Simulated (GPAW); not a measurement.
**SiS2: equation of state with PBE**

The system is SiS2.

```
CELL_PARAMETERS angstrom
-2.77961 2.77961 4.33698
2.77961 -2.77961 4.33698
2.77961 2.77961 -4.33698
ATOMIC_POSITIONS crystal
S 0.65799 0.62500 0.53299
S 0.37500 0.90799 0.03299
S 0.87500 0.34201 0.96701
S 0.09201 0.12500 0.46701
Si 0.00000 0.00000 0.00000
Si 0.75000 0.25000 0.50000
```

The cell comes from a database or a generator and needn't be the stable form of this composition.

```json
{
  "Program": "GPAW 26.7.0",
  "Task": "equation of state",
  "Functional": "PBE",
  "Potentials or basis": "GPAW PAW data sets (gpaw-data 1.2.1)",
  "Cutoff": "600 eV",
  "Basis": "pw",
  "k mesh": "7 × 7 × 7",
  "Occupations": "fermi-dirac, width 0.05 eV",
  "Spin": "no spin polarisation"
}
```

The equilibrium volume is 23.08 Å³/atom. The bulk modulus at fixed shape and positions is 73 GPa. The pressure derivative of the bulk modulus is 4.4.

Energy against volume, from the lowest point:
```tsv
volume (Å³/atom)	energy (meV/atom)
20.999	50.20
21.446	29.71
21.892	14.99
22.339	5.47
22.786	0.63
23.233	0.00
23.679	3.16
```

It took 7 min on 1 thread of AMD EPYC 9R45 96-Core Processor (Zen 5), with other jobs on the host, peak memory 1 GiB.

Caveat: the cell was scaled at fixed shape and fractional positions, which overstates the stiffness of a crystal with free parameters, most of all of layers and chains.
